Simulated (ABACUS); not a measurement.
# ZrN (Fm-3m) in ABACUS: notebook

Aim: see how the results for ZrN move with the level of theory and the settings. Levels: PBE, HSE-type (share 0.1, screening 0.11/bohr), HSE-type (share 0.25, screening 0.11/bohr), HSE-type (share 0.4, screening 0.11/bohr). Tasks: single point.

Program: ABACUS 3.10.1. These are calculated values, not measurements. Logs are shortened: lines on timing, memory, paths and dates and some standing lists are left out, and cuts for length are marked.

## Step 1: Starting point

It takes space group Fm-3m (No. 225, cubic). The conventional cell has a = 4.600 Å, b = 4.600 Å, c = 4.600 Å, α = 90.00°, β = 90.00°, γ = 90.00°. Around Zr (site symmetry m-3m) lie 6 N at 2.30 Å. N (site symmetry m-3m) has 6 Zr at 2.30 Å as nearest neighbours.

## Step 2: Single point, PBE

INPUT

```
INPUT_PARAMETERS
suffix              ZrN
calculation         scf
basis_type          lcao
pseudo_dir          ./
orbital_dir         ./
symmetry            1
dft_functional      pbe
ecutwfc             100
pseudo_rcut         7
nspin               1
nbands              13
ks_solver           genelpa
smearing_method     fd
smearing_sigma      0.00367493
scf_thr             1e-07
scf_nmax            100
mixing_type         broyden
mixing_beta         0.7
cal_force           1
cal_stress          1
out_mul             1
out_chg             1
out_pot             2
out_elf             1
```

STRU

```
ATOMIC_SPECIES
Zr 91.2240 Zr_ONCV_PBE-1.2.upf
N 14.0070 N_ONCV_PBE-1.2.upf

NUMERICAL_ORBITAL
Zr_confined-atom_8au_3s2p2d1f.orb
N_confined-atom_6au_2s2p1d.orb

LATTICE_CONSTANT
1.8897261246

LATTICE_VECTORS
0.0000000000 2.3000000000 2.3000000000
2.3000000000 0.0000000000 2.3000000000
2.3000000000 2.3000000000 0.0000000000

ATOMIC_POSITIONS
Direct

Zr
0.0
1
0.5000000000 0.5000000000 0.5000000000 1 1 1

N
0.0
1
0.0000000000 0.0000000000 0.0000000000 1 1 1
```

KPT

```
K_POINTS
0
Gamma
4 4 4 0 0 0
```

Potentials or basis: SG15 ONCV 1.2 PBE, DZP LCAO (the cutoffs set its grid).

On the command line:

```console
$ OMP_NUM_THREADS=1 mpirun -np 8 abacus > log
```

running log:

```text
ABACUS v3.10.1

               Atomic-orbital Based Ab-initio Computation at UStc

 ------------------------------------------------------------------------------------

 READING GENERAL INFORMATION
                           global_out_dir = OUT.ZrN/
                           global_in_card = INPUT
                               pseudo_dir = ./
                              orbital_dir = ./
                                    DSIZE = 8
                                    GSIZE = 1

 READING UNITCELL INFORMATION
                                    ntype = 2
                  lattice constant (Bohr) = 1.88973
              lattice constant (Angstrom) = 1

 READING ATOM TYPE 1
                               atom label = Zr
                      L=0, number of zeta = 3
                      L=1, number of zeta = 2
                      L=2, number of zeta = 2
                      L=3, number of zeta = 1
             number of atom for this type = 1

 READING ATOM TYPE 2
                               atom label = N
                      L=0, number of zeta = 2
                      L=1, number of zeta = 2
                      L=2, number of zeta = 1
             number of atom for this type = 1

                        TOTAL ATOM NUMBER = 2
DIRECT COORDINATES
    atom                   x                   y                   z     mag                  vx                  vy                  vz
taud_Zr1            0.5000000000        0.5000000000        0.5000000000  0.0000        0.0000000000        0.0000000000        0.0000000000
taud_N1            0.0000000000        0.0000000000        0.0000000000  0.0000        0.0000000000        0.0000000000        0.0000000000

                          Volume (Bohr^3) = 164.214
                             Volume (A^3) = 24.334

 Lattice vectors: (Cartesian coordinate: in unit of a_0)
                   +0                +2.3                +2.3
                 +2.3                  +0                +2.3
                 +2.3                +2.3                  +0
 Reciprocal vectors: (Cartesian coordinate: in unit of 2 pi/a_0)
            -0.217391           +0.217391           +0.217391
            +0.217391           -0.217391           +0.217391
            +0.217391           +0.217391           -0.217391
 The esolver type has been set to : ksdft_lcao

                PAO radial cut off (Bohr) = 7

 Read in pseudopotential file is Zr_ONCV_PBE-1.2.upf
                     pseudopotential type = NC
          exchange-correlation functional = PBE
                 nonlocal core correction = 0
                        valence electrons = 12
                                     lmax = 2
                           number of zeta = 0
                     number of projectors = 6
                           L of projector = 0
                           L of projector = 0
                           L of projector = 1
                           L of projector = 1
                           L of projector = 2
                           L of projector = 2
                PAO radial cut off (Bohr) = 7

 Read in pseudopotential file is N_ONCV_PBE-1.2.upf
                     pseudopotential type = NC
          exchange-correlation functional = PBE
                 nonlocal core correction = 0
                        valence electrons = 5
                                     lmax = 1
                           number of zeta = 0
                     number of projectors = 4
                           L of projector = 0
                           L of projector = 0
                           L of projector = 1
                           L of projector = 1
     initial pseudo atomic orbital number = 0

 SETUP THE ELECTRONS NUMBER
            electron number of element Zr = 12
      total electron number of element Zr = 12
             electron number of element N = 5
       total electron number of element N = 5
            AUTOSET number of electrons:  = 17
                           occupied bands = 9
                                   NLOCAL = 39
                                   NBANDS = 13
                                   NBANDS = 13
                                   NLOCAL = 39

%%%%%%%%%%%%%%%%%%%%%%%%%%%%%%%%%%%%%%%%%%%%%%%%%%%%%%%%%%%%%%%%%%%%%%%%%%%%%%%%%%%%%%%%%%%%%%%%%%%%%%%%%%
 Warning: the number of valence electrons in pseudopotential > 4 for Zr: [Kr] 4d2 5s2
 Pseudopotentials with additional electrons can yield (more) accurate outcomes, but may be less efficient.
 If you're confident that your chosen pseudopotential is appropriate, you can safely ignore this warning.
%%%%%%%%%%%%%%%%%%%%%%%%%%%%%%%%%%%%%%%%%%%%%%%%%%%%%%%%%%%%%%%%%%%%%%%%%%%%%%%%%%%%%%%%%%%%%%%%%%%%%%%%%%

 SETUP THE PLANE WAVE BASIS
 energy cutoff for charge/potential (unit:Ry) = 400
            fft grid for charge/potential = [ 40, 40, 40 ]
                        fft grid division = [ 5, 5, 5 ]
        big fft grid for charge/potential = [ 8, 8, 8 ]
                                     nbxx = 64
[... 85 lines left out ...]

                               nkstot now = 8
[... K-POINTS DIRECT COORDINATES: 8 rows ...]

           k-point number in this process = 8
       minimum distributed K point number = 8
[... stars of the k points ...]

[... K-POINTS CARTESIAN COORDINATES: 8 rows ...]

[... K-POINTS DIRECT COORDINATES: 8 rows ...]

 SETUP PLANE WAVES FOR WAVE FUNCTIONS
     energy cutoff for wavefunc (unit:Ry) = 100
              fft grid for wave functions = [ 40, 40, 40 ]
                    number of plane waves = 3479
                         number of sticks = 301

 PARALLEL PW FOR WAVE FUNCTIONS
     PROC   COLUMNS(POT)             PW
        1             38            436
        2             38            436
        3             38            436
        4             38            436
        5             38            436
        6             37            433
        7             37            433
        8             37            433
 --------------- sum -------------------
        8            301           3479

 SET NONLOCAL PSEUDOPOTENTIAL PROJECTORS
 SET NONLOCAL PSEUDOPOTENTIAL PROJECTORS
 max number of nonlocal projetors among all species is 6

 -------------------------------------------
 SELF-CONSISTENT
 -------------------------------------------

 SETUP SEARCHING RADIUS FOR PROGRAM TO SEARCH ADJACENT ATOMS
                  longest orb rcut (Bohr) = 8
   longest nonlocal projector rcut (Bohr) = 2.54
                     search radius (Bohr) = 21.1
              searching radius is (Bohr)) = 21.1
         searching radius unit is (Bohr)) = 1.89
                         PeriodicBoundary = 1
                        Radius(unit:lat0) = 11.2
                                   glayer = [ 6, 6, 6 ]
                             glayer_minus = [ 5, 5, 5 ]

Find the coordinate range of the input atom(unit:lat0).
                                  min_tau = [ -23, -23, -23 ]
                                  max_tau = [ 25.3, 25.3, 25.3 ]
                                BoxNumber = [ 11, 11, 11 ]

 SETUP EXTENDED REAL SPACE GRID FOR GRID INTEGRATION
                          real space grid = [ 40, 40, 40 ]
                 big cell numbers in grid = [ 8, 8, 8 ]
             meshcell numbers in big cell = [ 5, 5, 5 ]
                        extended fft grid = [ 13, 13, 13 ]
                dimension of extened grid = [ 35, 35, 35 ]
                            UnitCellTotal = 125
              Atom number in sub-FFT-grid = 2
    Local orbitals number in sub-FFT-grid = 39
                                ParaV.nnr = 17882
                                 init_chg = atomic

 LCAO ALGORITHM --------------- ION=   1  ELEC=   1--------------------------------

 Density error is 0.141554625151
----------------------------------------------------------
     Energy           Rydberg                 eV
----------------------------------------------------------
 E_KohnSham     -114.7135410579      -1560.7577961450
 E_Harris       -115.2297381554      -1567.7810179609
 E_Fermi        1.2678659463         17.2502011700
----------------------------------------------------------
[... 80 lines left out ...]
 Density error is 3.71871926381e-08
----------------------------------------------------------
     Energy           Rydberg                 eV
----------------------------------------------------------
 E_KohnSham     -115.0333447304      -1565.1089483323
 E_KS(sigma->0) -115.0327964843      -1565.1014890608
 E_Harris       -115.0333446898      -1565.1089477797
 E_band         -2.1881873242        -29.7718159004
 E_one_elec     -7.6324134953        -103.8443130280
 E_Hartree      13.8195881168        188.0251424018
 E_xc           -17.0394268323       -231.8332955732
 E_Ewald        -104.1799960274      -1417.4415635899
 E_entropy(-TS) -0.0010964923        -0.0149185431
 E_descf        0.0000000000         0.0000000000
 E_exx          0.0000000000         0.0000000000
 E_Fermi        1.2543741391         17.0666357152
----------------------------------------------------------

 charge density convergence is achieved
 final etot is -1565.1089483 eV
 EFERMI = 17.066635715 eV
The vacuum level is 10.283179194 eV

 STATE ENERGY(eV) AND OCCUPATIONS    NSPIN == 1
 1/8 kpoint (Cartesian) = 0.0000 0.0000 0.0000 (332 pws)
       1       -32.2148      0.0312500
       2       -9.83709      0.0312500
       3       -9.83709      0.0312500
       4       -9.83709      0.0312500
       5        1.28629      0.0312500
       6        14.8523      0.0312500
       7        14.8523      0.0312500
       8        14.8523      0.0312500
       9        17.0823      0.0131946
      10        17.0823      0.0131946
      11        17.0823      0.0131946
      12        19.0340    2.55034e-19
      13        19.0340    2.55034e-19
[... 61 lines left out ...]
 6/8 kpoint (Cartesian) = 0.0000 0.10870 0.10870 (341 pws)
       1       -32.0813       0.375000
       2       -10.6307       0.375000
       3       -10.2372       0.375000
       4       -9.93088       0.375000
       5        2.85359       0.375000
       6        10.8341       0.375000
       7        12.1431       0.375000
       8        12.8186       0.375000
       9        19.1219    5.27736e-19
      10        19.2507    4.00916e-20
      11        20.2442    9.42121e-29
      12        21.4944    1.30254e-39
      13        25.0725    1.08735e-70

[... levels at 2 further k points ...]

 correction force for each atom along direction 1 is 1.57861e-14
 correction force for each atom along direction 2 is 2.63063e-14
 correction force for each atom along direction 3 is 2.98879e-14
------------------------------------------------------------------------------------------
 TOTAL-FORCE (eV/Angstrom)
------------------------------------------------------------------------------------------
                       Zr1         0.0000000000         0.0000000000         0.0000000000
                        N1         0.0000000000         0.0000000000         0.0000000000
------------------------------------------------------------------------------------------

----------------------------------------------------------------
 TOTAL-STRESS (KBAR)
----------------------------------------------------------------
        -4.4965970860         0.0000000000        -0.0000000000
         0.0000000000        -4.4965970860        -0.0000000000
         0.0000000000        -0.0000000000        -4.4965970860
----------------------------------------------------------------
 TOTAL-PRESSURE: -4.496597 KBAR

 --------------------------------------------
 !FINAL_ETOT_IS -1565.1089483323228251 eV
 --------------------------------------------
```

Run time: 11 s. Hardware: 8 MPI ranks of Intel Xeon Platinum 8488C (Sapphire Rapids), shared host; peak memory 0.88 GiB.

What came out:

* Free energy: -1565.1089 eV
* Pressure: -0.4 GPa
* Band gap on the k mesh: none (metal or under the smearing width)
* Mulliken charges: Zr +0.72; N -0.72 e

Caveat: the k mesh is coarse (spacing up to 0.59 Å⁻¹), so the values aren't converged; the atomic orbitals were generated for these runs and aren't a published set; Mulliken charges move with the basis; the basis of atomic orbitals isn't converged, which shifts pressures, moduli and gaps.

## Step 3: Single point, HSE-type (share 0.1, screening 0.11/bohr)

INPUT, as its differences from that of step 2:

```diff
@@ -7,3 +7,3 @@
 symmetry            1
-dft_functional      pbe
+dft_functional      hse
 ecutwfc             100
@@ -19,7 +19,7 @@
 mixing_beta         0.7
-cal_force           1
-cal_stress          1
+exx_hybrid_alpha    0.1
+exx_hse_omega       0.11
+exx_separate_loop   1
+scf_ene_thr         1e-05
+exx_pca_threshold   0.001
 out_mul             1
-out_chg             1
-out_pot             2
-out_elf             1
```

STRU is that of step 2.

KPT is that of step 2.

Potentials or basis: SG15 ONCV 1.2 PBE, DZP LCAO (the cutoffs set its grid).

On the command line:

```console
$ OMP_NUM_THREADS=8 abacus > log
```

running log:

```text
ABACUS v3.10.1

               Atomic-orbital Based Ab-initio Computation at UStc

 ------------------------------------------------------------------------------------

 READING GENERAL INFORMATION
                           global_out_dir = OUT.ZrN/
                           global_in_card = INPUT
                               pseudo_dir = ./
                              orbital_dir = ./
                                    DSIZE = 1
                                    GSIZE = 1

 READING UNITCELL INFORMATION
                                    ntype = 2
                  lattice constant (Bohr) = 1.88973
              lattice constant (Angstrom) = 1

 READING ATOM TYPE 1
                               atom label = Zr
                      L=0, number of zeta = 3
                      L=1, number of zeta = 2
                      L=2, number of zeta = 2
                      L=3, number of zeta = 1
             number of atom for this type = 1

 READING ATOM TYPE 2
                               atom label = N
                      L=0, number of zeta = 2
                      L=1, number of zeta = 2
                      L=2, number of zeta = 1
             number of atom for this type = 1

                        TOTAL ATOM NUMBER = 2
DIRECT COORDINATES
    atom                   x                   y                   z     mag                  vx                  vy                  vz
taud_Zr1            0.5000000000        0.5000000000        0.5000000000  0.0000        0.0000000000        0.0000000000        0.0000000000
taud_N1            0.0000000000        0.0000000000        0.0000000000  0.0000        0.0000000000        0.0000000000        0.0000000000
[... 223 lines left out ...]
 E_KohnSham     -114.7135410579      -1560.7577961450
 E_Harris       -115.2297381554      -1567.7810179609
 E_Fermi        1.2678659463         17.2502011700
----------------------------------------------------------
[... 382 lines left out ...]
----------------------------------------------------------
 E_KohnSham     -115.0161684045      -1564.8752524290
 E_KS(sigma->0) -115.0158098759      -1564.8703743972
 E_Harris       -115.0161685504      -1564.8752544145
 E_band         -3.0395846252        -41.3556704562
 E_one_elec     -7.6041261359        -103.4594437594
 E_Hartree      13.7880988926        187.5967095274
 E_xc           -15.6812799102       -213.3547587121
 E_Ewald        -104.1799960274      -1417.4415635899
 E_entropy(-TS) -0.0007170572        -0.0097560636
 E_descf        0.0000000000         0.0000000000
 E_exx          -1.3381481664        -18.2064398313
 E_Fermi        1.2612411625         17.1600663619
----------------------------------------------------------

 charge density convergence is achieved
 final etot is -1564.8752524 eV
 EFERMI = 17.160066362 eV

 STATE ENERGY(eV) AND OCCUPATIONS    NSPIN == 1
 1/8 kpoint (Cartesian) = 0.0000 0.0000 0.0000 (2733 pws)
       1       -33.7208      0.0312500
       2       -10.7006      0.0312500
       3       -10.7006      0.0312500
       4       -10.7006      0.0312500
       5       0.446271      0.0312500
       6        14.6696      0.0312500
       7        14.6696      0.0312500
       8        14.6696      0.0312500
       9        17.2624     0.00357435
      10        17.2624     0.00357435
      11        17.2624     0.00357435
      12        19.2986    8.30666e-21
      13        19.2986    8.30666e-21
[... 61 lines left out ...]
 6/8 kpoint (Cartesian) = 0.0000 0.10870 0.10870 (2754 pws)
       1       -33.5824       0.375000
       2       -11.5359       0.375000
       3       -11.1208       0.375000
       4       -10.7958       0.375000
       5        2.08298       0.375000
       6        10.4693       0.375000
       7        11.8563       0.375000
       8        12.5412       0.375000
       9        19.3322    5.09644e-20
      10        19.4923    2.07404e-21
      11        20.5316    1.94476e-30
      12        21.8257    1.11845e-41
      13        25.5566    4.39403e-74

[... levels at 2 further k points ...]

 --------------------------------------------
 !FINAL_ETOT_IS -1564.875252428975 eV
 --------------------------------------------
```

Run time: 4 min. Hardware: 8 threads of Intel Xeon Platinum 8488C (Sapphire Rapids), shared host; peak memory 8.3 GiB.

Results:

```
Free energy            : -1564.8753 eV
Band gap on the k mesh : none (metal or under the smearing width)
Mulliken charges       : Zr +0.79; N -0.79 e
```

Caveat: the k mesh is coarse (spacing up to 0.59 Å⁻¹), so the values aren't converged, least of all with exact exchange; the atomic orbitals were generated for these runs and aren't a published set; gaps of hybrids in this basis differ from plane-wave ones by up to 0.1 eV; Mulliken charges move with the basis; the potentials were made for another functional, which shifts forces and pressure; the basis of atomic orbitals isn't converged, which shifts pressures, moduli and gaps.

## Step 4: Single point, HSE-type (share 0.25, screening 0.11/bohr)

INPUT, as its differences from that of step 3:

```diff
@@ -19,3 +19,3 @@
 mixing_beta         0.7
-exx_hybrid_alpha    0.1
+exx_hybrid_alpha    0.25
 exx_hse_omega       0.11
@@ -25 +25,4 @@
 out_mul             1
+out_chg             1
+out_pot             2
+out_elf             1
```

STRU is that of step 3.

KPT is that of step 3.

On the command line:

```console
$ OMP_NUM_THREADS=8 abacus > log
```

Wall time 3.6 min (8 threads of Intel Xeon Platinum 8488C (Sapphire Rapids), shared host); peak memory 8.3 GiB.

The run converged. Its results:

* Free energy: -1564.6386 eV
* Band gap on the k mesh: none (metal or under the smearing width)
* Mulliken charges: Zr +0.88; N -0.88 e

Levels at points of the mesh, in eV from the Fermi level:
```tsv
k point	band 6	band 7	band 8	band 9	band 10	band 11
(0.00, 0.00, 0.00)	-2.94	-2.94	-2.94	0.29	0.29	0.29
(0.50, 0.50, 0.50)	-8.47	-6.22	-6.22	3.99	4.05	4.05
(0.50, 0.50, 0.00)	-5.20	-3.57	-3.57	-3.49	4.31	5.57
```

Caveat: the k mesh is coarse (spacing up to 0.59 Å⁻¹), so the values aren't converged, least of all with exact exchange; the atomic orbitals were generated for these runs and aren't a published set; gaps of hybrids in this basis differ from plane-wave ones by up to 0.1 eV; Mulliken charges move with the basis; the potentials were made for another functional, which shifts forces and pressure; the basis of atomic orbitals isn't converged, which shifts pressures, moduli and gaps.

[end of part 1 of 2]
